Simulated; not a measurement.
## Equation of state of ZrB

```yaml
crystal:
  lattice:
    - [0.00000, 2.32500, 2.32500]
    - [2.32500, 0.00000, 2.32500]
    - [2.32500, 2.32500, 0.00000]
  atoms:
    - { symbol: Zr, position: [0.00000, 0.00000, 0.00000] }
    - { symbol: B, position: [0.50000, 0.50000, 0.50000] }
```

The geometry is COD entry 9008776, unchecked; take it as a test cell.

Spin polarisation is left out, and whether a magnetic state lies lower isn't shown here.

Computed with an electronic-structure code, DFT, PBE, all-electron LAPW, scalar-relativistic.

For LAPW: a Γ-centred 14×14×14 k mesh, Fermi–Dirac smearing of 0.05 eV, basis error target 0.25 meV/atom, no spin polarisation.

The cell above is scaled evenly, with fractional coordinates and shape held.

```
V/V(cell)  V (Å³/atom)  P, LAPW (GPa)
   0.9600       12.065          47.27
   0.9800       12.317          40.79
   1.0000       12.568          34.84
   1.0200       12.819          29.39
   1.0400       13.071          24.39
```

Time and hardware: 5 timed runs behind this (inputs of 2 atoms) needed 15 to 20 s of wall time each (median 16 s), on one thread (processor not recorded). The program was a development build.
